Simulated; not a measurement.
17O NMR of the central transition in Mg3V2O8

Cell: a computed structure from the Materials Project (it need not be an observed phase), taken as it stands.

```cif
data_Mg3V2O8
_symmetry_space_group_name_H-M 'Cmce'
_symmetry_Int_Tables_number 64
_cell_length_a 6.0360
_cell_length_b 11.4609
_cell_length_c 8.2933
_cell_angle_alpha 90.000
_cell_angle_beta 90.000
_cell_angle_gamma 90.000
loop_
_atom_site_label
_atom_site_type_symbol
_atom_site_symmetry_multiplicity
_atom_site_Wyckoff_symbol
_atom_site_fract_x
_atom_site_fract_y
_atom_site_fract_z
Mg1 Mg 4 b 0.0000 0.0000 0.5000
Mg3 Mg 8 e 0.7500 0.1362 0.2500
V V 8 f 0.0000 0.3797 0.3802
O11 O 16 g 0.2300 0.8823 0.0005
O19 O 8 f 0.0000 0.5026 0.2460
O21 O 8 f 0.0000 0.2516 0.2729
```

One atom of each set is listed; the run and its k-mesh use a cell of 26 atoms with edges of 6.48, 6.48, 8.29 Å.

The numbers come from a DFT calculation (r2SCAN, plane waves and PAW, scalar-relativistic, 500 eV cutoff, Γ-centred 4×4×3 k-points, Fermi–Dirac smearing 0.02 eV).

17O has I = 5/2 and Q = -25.58 mb (Pyykkö 2018); at 16.4 T its Larmor frequency is ν₀ = 94.7 MHz. Only the quadrupole interaction is simulated: positions count from each site's isotropic chemical shift, and J coupling is left out, as are shift anisotropy and dipolar coupling, which fast spinning averages.

**Question.** What does the 17O spectrum (fast magic-angle spinning) show for each site?

**Answer.** 

```
site                         first shell  C_Q (MHz)     η  P_Q (MHz)  δ_QIS (ppm)  breadth (kHz)
 O11  1 V at 1.71 Å, 2 Mg at 2.09–2.12 Å      -1.96  0.51       2.05        -2.80          0.616
 O19  1 V at 1.80 Å, 3 Mg at 2.04–2.15 Å      -2.58  0.24       2.60        -4.52          0.974
 O21       1 V at 1.72 Å, 2 Mg at 2.02 Å      -2.02  0.22       2.03        -2.77          0.593
```

δ_QIS = −(ν_Q²/30ν₀²)[I(I+1) − 3/4](1 + η²/3) × 10⁶ ppm with ν_Q = 3|C_Q|/[2I(2I−1)]; it falls as 1/B₀² in ppm, and the breadth as 1/B₀ in kHz.

At O11, O19 and O21 V_zz points along its shortest bond, to V (within 7°) in each case.

The largest force is 0.4 eV/Å, so the atoms aren't at the calculated equilibrium and relaxing them would move these values.

Run time: the run behind this (26 atoms in its input) took 2.3 min on one thread of Arm Neoverse V1. Command: `dft run input.yaml --threads 1 --pin off --max-ram 2560MiB --backend cpu --events-out ev --progress --plain --runs-dir out`. The host was shared, so the time is rough. The program was a development build.
